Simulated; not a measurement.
Li$_{3}$BrO (space group Pm-3m) relaxed with several functionals (plane waves to 420 eV, scalar-relativistic PAW, no spin-orbit coupling, symmetry kept). The database cell has 13.35 Å³/atom; its temperature or method isn't stated, so the comparison with it is no error of the functional. No moments.

```json
{"functional": "PBE", "conventional cell": "a = 3.987 Å, b = 3.987 Å, c = 3.987 Å, α = 90.00°, β = 90.00°, γ = 90.00°", "V (Å³/atom)": "12.68", "against the database cell (%)": "-5.0", "gap on mesh (eV)": "4.40", "largest moment (μB)": "0.00"}
{"functional": "PBEsol", "conventional cell": "a = 3.937 Å, b = 3.937 Å, c = 3.937 Å, α = 90.00°, β = 90.00°, γ = 90.00°", "V (Å³/atom)": "12.21", "against the database cell (%)": "-8.5", "gap on mesh (eV)": "4.32", "largest moment (μB)": "0.00"}
{"functional": "PBE+D3(BJ)", "conventional cell": "a = 3.900 Å, b = 3.900 Å, c = 3.900 Å, α = 90.00°, β = 90.00°, γ = 90.00°", "V (Å³/atom)": "11.87", "against the database cell (%)": "-11.1", "gap on mesh (eV)": "4.47", "largest moment (μB)": "0.00"}
```

Run times: 3 of the runs behind this (inputs of 5 atoms) took 7 to 28 s of wall time each, on one thread of Intel Xeon at 2.5 GHz (Skylake/Cascade Lake), where recorded. Some hosts were shared, and the program was a development build.
